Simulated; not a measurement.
# NbRu (Pm-3m): band structure with BLYP

Aim: the band structure of NbRu with BLYP.

All numbers are computed with an electronic-structure code; they aren't measurements. Logs are shortened: lines on timing, memory, paths and dates and some standing lists are left out, and cuts for length are marked.

**1. The cell of the first run**

The structure is cubic, space group Pm-3m (No. 221). The conventional cell has a = 3.430 Å, b = 3.430 Å, c = 3.430 Å, α = 90.00°, β = 90.00°, γ = 90.00°. Ru (site symmetry m-3m) is surrounded by 8 Nb at 2.97 Å. Nb (site symmetry m-3m) is surrounded by 8 Ru at 2.97 Å.

**2. Band structure, BLYP, spin-orbit coupling, no magnetisation (volume scaled by 1.25)**

Input file input.yaml:

```yaml
crystal:
  lattice:
    - [3.4298600265, 0.0, 0.0]
    - [0.0, 3.4298600265, 0.0]
    - [0.0, 0.0, 3.4298600265]
  atoms:
    - { symbol: Ru, position: [0.5, 0.5, 0.5] }
    - { symbol: Nb, position: [0.0, 0.0, 0.0] }
kpoints:
  mp_grid: { grid: [6, 6, 6] }
  band_path:
    path:
      - [0.0, 0.0, 0.0]
      - [0.0, 0.5, 0.0]
      - [0.5, 0.5, 0.0]
      - [0.0, 0.0, 0.0]
      - [0.5, 0.5, 0.5]
      - [0.0, 0.5, 0.0]
    npoints: 8
scf:
  occupations: { method: methfessel_paxton, width: 0.2 }
hamiltonian:
  xc: blyp
  pseudopotentials: { kind: all_electron, lapw: { basis_error: 0.001 } }
magnetization:
  noncollinear: true
  spin_orbit: true
output:
  forces: true
  stress: true
  eigenvalues: true
```

Potentials or basis: all-electron LAPW, relativistic spinors.

The run is started by

```bash
$ dft run input.yaml --threads 1 --pin off --max-ram 3072MiB --backend cpu --events-out ev --progress --plain --runs-dir out
```

Output:

```text
Warning: RAYON_NUM_THREADS=1 ignored (pool sized by the plan → 1); use --threads N
LAPW: plane waves up to 7.456 Å⁻¹, error target 1.0e-3 eV per atom; Dirac's equation on spinors; Nb in spheres of 1.465 Å, 29 of its electrons in bands; Ru in spheres of 1.506 Å, 26 of its electrons in bands (how accurate: hamiltonian.pseudopotentials.lapw.basis_error, Limitations)
Engine: dft, aarch64-unknown-linux-gnu
Pseudopotentials: kind: all_electron
Pseudopotential: Ru, LAPW, valence charge 26, lapw/all_electron/dirac/gaussian/Ru, Dirac's equation, gaussian nucleus
Pseudopotential: Nb, LAPW, valence charge 29, lapw/all_electron/dirac/gaussian/Nb, Dirac's equation, gaussian nucleus
Functional definition: BLYP
  parameter beta = 0.0042
  parameter a = 0.04918
  parameter b = 0.132
  parameter c = 0.2533
  parameter d = 0.349
  exchange = b88_x(beta = beta)
  correlation = lyp_c(a = a, b = b, c = c, d = d)
non-collinear run that drives no moment, with spin-orbit: no starting moment large enough to seed its density (crystal.atoms[].spin), no starting occupations that ask for one, no magnetisation constraint and no magnetic field, so the semilocal B_xc is pinned to zero
Crystal: 2 atoms, lattice volume = 40.349 Å³
Basis set: ecut = 211.8199801835174 eV, 257 PW (Γ), exchange–correlation at level 2
Bands: 66, of which v1, the nominal top of the filled ones, is band 55 counted from 1 (54 counted from 0)
Symmetry: 48 space group operations + 48 with time reversal
[... 25 lines left out ...]
SCF 1 converged in 13 iterations: F = -227302.403213 eV  dr2 = 7.33e-11
NSCF: frozen V_eff on 41 k-points
SCF converged after 13 iterations
Stability not checked: this state was not tested for a lower state beside it, because cold or Methfessel-Paxton smearing, or corrected tetrahedra, fill the levels in a way that the test cannot read (fill_not_monotonic; see scf.lower_state_search)
Magnetization: |M| = 0.0000 μB,  M = (+0.0000, +0.0000, +0.0000) μB
Absolute magnetization: 0.0000 μB (∫|m|)
  site 0: m = (+0.0000, +0.0000, +0.0000) μB, |m| = 0.0000 μB  (R = 1.51 Å)
  site 1: m = (+0.0000, +0.0000, +0.0000) μB, |m| = 0.0000 μB  (R = 1.46 Å)
Free energy (F): -227302.403213 eV
Harris-Foulkes:  -227302.403213 eV  (|F-HF|=1.16e-10)
Internal energy: -227302.395419 eV  (E = F + TS)
E sigma→0 (E₀):  -227302.401264 eV
Entropy (-TS):   -0.007794 eV (-3.897 meV/atom)
Fermi energy:    17.730144 eV
--- Per-component energies (eV) ---
  E_band       = -6461.815009
  E_kinetic    = 235952.164786
  E_xc         = -6905.055963
  E_electrostatic = -456349.504241  (all electrons and nuclei)
  E_smearing   = -0.007794  (= −TS)
  E_closure    = 0.000000  (closes the sum)
  E_atoms      = -227285.915654  (free atoms, spherical and without spin; not in F)
  Σ components = -227302.403213   (vs F -227302.403213, Δ=0.00e0)
  Basis errors (estimates in eV, not in F): energy 2.4e-4 per atom: plane waves 1.9e-4 (1.0e-4 summed), levels above the bands 0.0e0, relativity 1.1e-7, radial functions 4.5e-5, core shells 5.6e-8; eigenvalues (radial functions only) 1.8e-6; not estimated: angular momenta, meshes, grids; target (lapw.basis_error) 1.0e-3; muffin-tin radii Nb 1.465 Å, Ru 1.506 Å
--- Forces (eV/Å), atoms counted from 1 ---
  atom   1  Ru     0.00000000    -0.00000000    -0.00000000
  atom   2  Nb     0.00000000     0.00000000     0.00000000
  max |Σ_I F_I| component: 4.88e-28 eV/Å
--- Stress (GPa, compression-positive) ---
      -25.853258      -0.000000       0.000000
       -0.000000     -25.853258       0.000000
        0.000000       0.000000     -25.853258
  P = ⅓ Tr σ = -25.8533 GPa (-258.533 kbar)
--- Band table (eV; the first three rows and the last of 20) ---
  k-point 0: bands = ["-337.2138", "-337.2138", "-321.6886", "-321.6886", "-321.6886", "-321.6886", "-254.3267", "-254.3267", "-254.3267", "-254.3267", "-250.0009", "-250.0009", "-250.0009", "-250.0009", "-249.9843", "-249.9843", "-178.0048", "-178.0048", "-178.0048", "-178.0048", "-175.1150", "-175.1150", "-175.1150", "-175.1150", "-175.1117", "-175.1117", "-54.8502", "-54.8502", "-38.1490", "-38.1490", "-27.1682", "-27.1682", "-23.7453", "-23.7453", "-23.7453", "-23.7453", "-15.5220", "-15.5220", "-13.3642", "-13.3642", "-13.3642", "-13.3642", "11.4497", "11.4497", "13.7746", "13.7746", "13.7746", "13.7746", "16.0240", "16.0240", "16.0240", "16.0240", "16.2068", "16.2068", "18.4027", "18.4027", "18.4027", "18.4027", "20.0678", "20.0678", "20.0678", "20.0678", "20.2480", "20.2480", "24.5732", "24.5732"]
  k-point 1: bands = ["-337.2138", "-337.2138", "-321.6886", "-321.6886", "-321.6886", "-321.6886", "-254.3267", "-254.3267", "-254.3267", "-254.3267", "-250.0009", "-250.0009", "-250.0009", "-250.0009", "-249.9843", "-249.9843", "-178.0048", "-178.0048", "-178.0048", "-178.0048", "-175.1150", "-175.1150", "-175.1150", "-175.1150", "-175.1117", "-175.1117", "-54.8497", "-54.8497", "-38.1466", "-38.1466", "-27.1700", "-27.1700", "-23.7517", "-23.7517", "-23.7440", "-23.7440", "-15.5326", "-15.5326", "-13.3929", "-13.3929", "-13.3626", "-13.3626", "11.9064", "11.9064", "13.9995", "13.9995", "14.0695", "14.0695", "16.0054", "16.0054", "16.0794", "16.0794", "16.2810", "16.2810", "18.0126", "18.0126", "18.5420", "18.5420", "19.2548", "19.2548", "19.3779", "19.3779", "19.8952", "19.8952", "23.4247", "23.4247"]
  k-point 2: bands = ["-337.2138", "-337.2138", "-321.6886", "-321.6886", "-321.6886", "-321.6886", "-254.3267", "-254.3267", "-254.3267", "-254.3267", "-250.0009", "-250.0009", "-250.0009", "-250.0009", "-249.9843", "-249.9843", "-178.0048", "-178.0048", "-178.0048", "-178.0048", "-175.1150", "-175.1150", "-175.1150", "-175.1150", "-175.1117", "-175.1117", "-54.8487", "-54.8487", "-38.1419", "-38.1419", "-27.1737", "-27.1737", "-23.7642", "-23.7642", "-23.7413", "-23.7413", "-15.5546", "-15.5546", "-13.4487", "-13.4487", "-13.3594", "-13.3594", "13.1097", "13.1097", "14.6184", "14.6184", "14.6262", "14.6262", "16.0200", "16.0200", "16.1382", "16.1382", "16.6021", "16.6021", "17.0752", "17.0752", "18.0900", "18.0900", "18.2129", "18.2129", "18.6774", "18.6774", "19.3390", "19.3390", "21.2965", "21.2965"]
  k-point 19: bands = ["-337.2138", "-337.2138", "-321.6886", "-321.6886", "-321.6886", "-321.6886", "-254.3267", "-254.3267", "-254.3267", "-254.3267", "-250.0009", "-250.0009", "-250.0009", "-250.0009", "-249.9843", "-249.9843", "-178.0048", "-178.0048", "-178.0048", "-178.0048", "-175.1150", "-175.1150", "-175.1150", "-175.1150", "-175.1117", "-175.1117", "-54.8442", "-54.8442", "-38.1184", "-38.1184", "-27.1935", "-27.1935", "-23.7801", "-23.7801", "-23.7801", "-23.7801", "-15.6322", "-15.6322", "-13.5041", "-13.5041", "-13.5041", "-13.5041", "15.1200", "15.1200", "15.1200", "15.1200", "15.1709", "15.1709", "15.6461", "15.6461", "15.7263", "15.7263", "15.7263", "15.7263", "17.6109", "17.6109", "17.6109", "17.6109", "20.0836", "20.0836", "20.0836", "20.0836", "23.2836", "23.2836", "25.7469", "25.7469"]
```

Run time: 2 min. Hardware: 1 thread of Arm Neoverse V1, shared host; peak memory 0.51 GiB.

Results:

| Property | Result |
| --- | --- |
| Free energy | -227302.4032 eV |
| Pressure | -25.9 GPa |
| Band gap along the path | none (metal or under the smearing width) |

Levels at the corners of the path, in eV from the Fermi level:
```tsv
point	band 52	band 53	band 54	band 55	band 56	band 57
Γ	-1.71	-1.52	-1.52	0.67	0.67	0.67
X	-1.51	-1.45	-1.45	-0.87	-0.87	-0.15
M	-0.18	0.04	0.04	0.99	0.99	1.02
Γ	-1.71	-1.52	-1.52	0.67	0.67	0.67
R	-2.00	-2.00	-2.00	-0.12	-0.12	-0.12
X	-1.51	-1.45	-1.45	-0.87	-0.87	-0.15
```

Caveat: the k mesh is thin for a metal, which can move the energy by tens of meV per atom; so large a pressure means that the cell lies far from this level's equilibrium, or that cutoff or potentials fall short.
